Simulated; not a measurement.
The system is BaPbO3.

```xyz
5
Lattice="4.3622 0.0000 0.0000 0.0000 4.3622 0.0000 0.0000 0.0000 4.3622" Properties=species:S:1:pos:R:3 pbc="T T T"
Pb    0.0000    0.0000    0.0000
Ba    2.1811    2.1811    2.1811
O     2.1811    0.0000    0.0000
O     0.0000    0.0000    2.1811
O     0.0000    2.1811    0.0000
```

The cell comes from a database or a generator and needn't be the stable form of this composition.

| Property | Result |
| --- | --- |
| Program | unnamed code |
| Task | relaxation of cell and atoms |
| Functional | PBEsol |
| Dispersion | D3(BJ) |
| Potentials or basis | built-in PAW |
| Cutoff | 420 eV (not typed: the program's choice for these potentials) |
| k mesh | 6 × 6 × 6 |
| Occupations | fermi-dirac, width 0.05 eV |
| Spin | no spin polarisation |

At the start: volume 16.60 Å³/atom.

How do energy, volume and symmetry change on relaxing?

It ends after 7 steps and the volume is 15.36 Å³/atom (-7.5 %); space group Pm-3m (No. 221, to 0.05 Å).

The path:
| step | energy change (eV) | largest force (eV/Å) | volume (Å³) |
| --- | --- | --- | --- |
| 1 | 0.0000 | 0.0000 | 83.01 |
| 2 | -0.1630 | 0.0000 | 75.05 |
| 3 | -0.1749 | 0.0000 | 77.33 |
| 4 | -0.1766 | 0.0000 | 76.99 |
| 5 | -0.1641 | 0.0000 | 76.99 |
| 6 | -0.1650 | 0.0000 | 76.80 |
| 7 | -0.1641 | 0.0000 | 76.80 |

Final structure:
```
Pb Ba O
1.0
     4.25058    0.00000    0.00000
     0.00000    4.25058    0.00000
     0.00000    0.00000    4.25058
Pb Ba O
1 1 3
Direct
  0.00000 0.00000 0.00000
  0.50000 0.50000 0.50000
  0.50000 0.00000 0.00000
  0.00000 0.00000 0.50000
  0.00000 0.50000 0.00000
```

Caveat: the plane-wave basis is chosen anew once the cell has moved, so the energies of steps on either side of that aren't comparable; the pressure holds a Pulay correction of +0.5 GPa for the finite cutoff; pairwise dispersion overbinds metals, which lowers pressure and volume; the PAW data sets come from PBE, with cores solved anew for the run's functional, which leaves a small shift of forces and pressure.

Time and hardware: the PBEsol+D3(BJ) cell relaxation behind this (5 atoms in its input) took 4.5 s of wall time on 2 threads of AMD EPYC 9R45 (Zen 5), with a peak memory of 0.48 GiB. Launch command: `dft run input.yaml --threads 2 --pin off --max-ram 5632MiB --backend cpu --events-out ev --progress --plain --runs-dir out`. The host was shared, so the time is rough. The program was a development build.
